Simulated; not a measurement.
# CaCo2As2 (I4/mmm): equation of state

The task here is to estimate one member of a computed series from the others.

Computed with an electronic-structure code (DFT PBE, scalar-relativistic, plane waves, PAW, unless a step's input says otherwise).

These runs use a low cutoff (300 eV) and a coarse mesh on purpose, to show what cheap settings give: their numbers aren't properties of the material.

## The structure to begin with

The structure is tetragonal, space group I4/mmm (No. 139). The conventional cell has a = 4.002 Å, b = 4.002 Å, c = 10.307 Å, α = 90.00°, β = 90.00°, γ = 90.00°. Around Ca (site symmetry 4/mmm) lie 8 As at 3.15 Å and 8 Co at 3.26 Å. Around Co (site symmetry -4m2) lie 4 As at 2.32 Å. Around As (site symmetry 4mm) lie 4 Co at 2.32 Å and 1 As at 2.79 Å and 4 Ca at 3.15 Å.

Structure file:

```cif
data_structure
_symmetry_space_group_name_H-M 'I4/mmm'
_symmetry_Int_Tables_number 139
_cell_length_a 4.0023
_cell_length_b 4.0023
_cell_length_c 10.3067
_cell_angle_alpha 90.000
_cell_angle_beta 90.000
_cell_angle_gamma 90.000
_cell_volume 165.10
loop_
_atom_site_label
_atom_site_type_symbol
_atom_site_symmetry_multiplicity
_atom_site_Wyckoff_symbol
_atom_site_fract_x
_atom_site_fract_y
_atom_site_fract_z
_atom_site_occupancy
Ca1 Ca 2 a 0.00000 0.00000 0.00000 1
Co1 Co 4 d 0.00000 0.50000 0.25000 1
As1 As 4 e 0.00000 0.00000 0.36482 1
```

This cell comes from an earlier session at PBE: 16.510 Å³/atom at 0.00 GPa, on a 6×6×6 mesh.

Volume factors to run: 0.980, 1.020, 0.960, 1.040.

Set-up of the first run:

File input.yaml:

```yaml
crystal:
  lattice:
    - [-1.9877161682, 1.9877161682, 5.1187639355]
    - [1.9877161682, -1.9877161682, 5.1187639355]
    - [1.9877161682, 1.9877161682, -5.1187639355]
  atoms:
    - { symbol: Ca, position: [0.0, 0.0, 0.0] }
    - { symbol: Co, position: [0.75, 0.25, 0.5], spin: 0.7 }
    - { symbol: Co, position: [0.25, 0.75, 0.5], spin: 0.7 }
    - { symbol: As, position: [0.3648163232, 0.3648163232, 0.0] }
    - { symbol: As, position: [0.6351836768, 0.6351836768, 0.0] }
basis:
  ecutwfc: 300
  ecutrho_ratio: 4
kpoints:
  mp_grid: { grid: [6, 6, 6] }
hamiltonian:
  xc: pbe
scf:
  occupations: { method: gaussian, width: 0.05 }
output:
  forces: true
  stress: true
  eigenvalues: true
  populations: true
magnetization:
  spin_polarized: true
relax:
  f_tol: 0.01
  max_steps: 40
  cell: { stress_tol: 0.1, fix: [volume] }
```

The run is started by

```console
> dft run input.yaml --threads 1 --pin off --max-ram 2560MiB --backend cpu --events-out ev --progress --plain --runs-dir out
```

Steps of the session up to this table: Volume × 0.980; At 1.020 of the relaxed volume; Volume × 0.960; Volume × 1.040.

One table of the session follows, with a row left open; its other results are not shown here.

It belongs to the step «The fit». 

| volume (Å³/atom) | energy (meV/atom) | pressure (GPa) | moment of atom 2 (μB) |
| --- | --- | --- | --- |
| 15.849 | 8.57 | 3.81 | 0.61 |
| 16.179 | 0.00 | 1.74 | 0.62 |
| 16.510 | 1.01 | 0.00 | 0.64 |
| 16.840 | ? | ? | ? |
| 17.170 | 4.18 | -2.30 | 0.57 |

**Question.** Estimate the row for volume (Å³/atom) = 16.840.

Worked estimate for «energy (meV/atom)». A straight line through the neighbours (16.510, 1.01) and (17.170, 4.18) gives 1.01 + (4.18 − 1.01) × (16.840 − 16.510) / (17.170 − 16.510) = 2.59; a parabola fitted to 3 rows on both sides gives 2.40.

As computed: energy (meV/atom): 2.61; pressure (GPa): -1.25; moment of atom 2 (μB): 0.64. In «energy (meV/atom)» the line misses by -0.02 and the parabola by -0.21.

Limits of these values: Warnings in the runs' records: cutoff below recommended, stability check not made.

Timing: 5 of the runs behind this (inputs of 5 atoms) needed 78 s to 5.9 min of wall time each (median 92 s), on one thread of Arm Neoverse V2. The hosts were shared, so the times are rough. The program was a development build.
